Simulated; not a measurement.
A crystal relaxed with r2SCAN in a plane-wave code has space group P-4m2 (No. 115) and a = 3.909 Å, c = 5.523 Å.

```csv
atom,site,x,y,z
Xx,2g,0.5000,0.0000,0.7629
Se,1d,0.0000,0.0000,0.5000
S,1b,0.5000,0.5000,0.0000
```

r2SCAN gives a direct gap of 2.17 eV at Γ. HSE06 gives a direct gap of 2.77 eV at Γ. PBE gives a direct gap of 1.62 eV at Γ. Meshes: r2SCAN 6×6×6, HSE06 4×4×4, PBE 6×6×6. r2SCAN's ε∞ is 5.9 in all directions.

**Question.** Which element is Xx?
A. Cd
B. Hg
C. Zn
D. Mg

**Answer.** C. Xx is Zn: Zn2SeS (P-4m2) from a database of computed structures. Zn has 2 S at 2.35 Å and 2 Se at 2.43 Å; Se has 4 Zn at 2.43 Å; S has 4 Zn at 2.35 Å.

(Simulation; spin polarisation is off.)

Spin-orbit coupling is left out.

The meshes of the hybrids are coarse, so their gaps aren't converged to the digits shown.

Time and hardware: 8 timed runs behind this (inputs of 4 atoms) needed 4.4 s to 1.9 min of wall time each (median 14 s), on 2 threads of Intel Xeon Platinum 8488C (Sapphire Rapids). The hosts were shared, so the times are rough. The program was a development build.
